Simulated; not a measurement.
**SrTe: computed DOS**

```cif
data_structure
_symmetry_space_group_name_H-M 'P 1'
_symmetry_Int_Tables_number 1
_cell_length_a 4.0879
_cell_length_b 4.0879
_cell_length_c 4.0879
_cell_angle_alpha 90.000
_cell_angle_beta 90.000
_cell_angle_gamma 90.000
_cell_volume 68.31
loop_
_atom_site_label
_atom_site_type_symbol
_atom_site_fract_x
_atom_site_fract_y
_atom_site_fract_z
_atom_site_occupancy
Sr1 Sr 0.00000 0.00000 0.00000 1
Te1 Te 0.50000 0.50000 0.50000 1
```

The runs use the primitive cell with vectors (4.088, 0.000, 0.000), (0.000, 4.088, 0.000), (0.000, 0.000, 4.088) Å, to which the k mesh refers.

Structure from Materials Project entry mp-10653 (possibly hypothetical), not relaxed further.

No spin–orbit coupling, which matters for the heavy atoms here.

Level of theory: DFT, r2SCAN, all-electron LAPW, scalar-relativistic.

The runs use a Γ-centred 6×6×6 k mesh, Fermi–Dirac smearing of 0.01 eV, basis error target 0.5 meV/atom, no spin polarisation.

States per eV and cell, averaged over 0.6 eV, from -9.9 to 3.1 eV, with energies (bin centres) from the valence-band top; empty bins are left out. The partial columns, the largest 3 alone, are projections on Löwdin-orthogonalised atomic shells (those that the program's projection atoms carry: the occupied ones and, for some elements, an empty d or f shell; other empty shells have no column), summed over atoms of an element. Weights on diffuse s and p shells depend on that basis and aren't pure angular character.

| E (eV) | total | Te 5p | Sr 5s | Te 5s |
| --- | --- | --- | --- | --- |
| -9.7 | 0.01 | 0.00 | 0.00 | 0.01 |
| -4.3 | 0.02 | 0.02 | 0.01 | 0.00 |
| -3.7 | 0.73 | 0.56 | 0.14 | 0.01 |
| -3.1 | 2.57 | 2.21 | 0.23 | 0.03 |
| -2.5 | 1.72 | 1.56 | 0.05 | 0.02 |
| -1.9 | 1.60 | 1.45 | 0.03 | 0.02 |
| -1.3 | 1.82 | 1.67 | 0.02 | 0.02 |
| -0.7 | 1.47 | 1.38 | 0.00 | 0.00 |
| -0.1 | 0.07 | 0.07 | 0.00 | 0.00 |
| 1.1 | 0.03 | 0.00 | 0.02 | 0.00 |
| 1.7 | 0.64 | 0.02 | 0.22 | 0.00 |
| 2.3 | 2.43 | 0.06 | 0.39 | 0.01 |
| 2.9 | 0.62 | 0.02 | 0.14 | 0.01 |

(1) Which of the resolved shells contributes most in the top eV of the valence band?

Answers

(1) Te 5p, with 94 % of all states there; Sr 5s follows with 0 %.

Run time: the run behind this (2 atoms in its input) took 12 s on one thread (processor not recorded). The program was a development build.
